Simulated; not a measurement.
# P: the effect of functional

Slab: P, a slab with vacuum.

```xyz
4
Lattice="3.2167 0.0000 0.0000 0.0000 34.1455 0.0000 0.0000 0.0000 4.5375" Properties=species:S:1:pos:R:3 pbc="T T T"
P     1.6083   33.1300    4.1194
P     1.6083    1.0154    0.4181
P     0.0000    1.0154    1.8506
P     0.0000   33.1300    2.6869
```

The slab is cut from a database's or a generator's crystal, which needn't be the stable form of the element.

The cell isn't the ideal one: volume scaled by 0.94.

Alike in all runs:

- Program: an electronic-structure code
- Task: single point
- Potentials or basis: all-electron LAPW, scalar-relativistic
- Basis error allowed: 0.002 eV/atom
- k mesh: 8 × 1 × 6
- Occupations: fermi-dirac, width 0.05 eV
- Spin: no spin polarisation

Q: One run gave: gap on the mesh 0.83 eV; largest force 0.82 eV/Å. Which functional did it use?
A. PBEsol
B. LDA
C. r2SCAN

A: A.

```tsv
functional	cutoff	gap on the mesh (eV)	largest force (eV/Å)
LDA	239 eV (chosen from the basis error)	0.79	0.67
PBEsol	238 eV (chosen from the basis error)	0.83	0.82
r2SCAN	238 eV (chosen from the basis error)	1.06	0.69
```

A k mesh can miss the band edges.

Wall times with 4 atoms in the input: LDA single point, 25 s on 2 threads of Arm Neoverse V2; r2SCAN single point, 29 s on 2 threads of Arm Neoverse V2; PBEsol single point, 31 s on 2 threads of Arm Neoverse V1. This isn't a like-for-like benchmark. The hosts were shared with other jobs. The program was a development build.
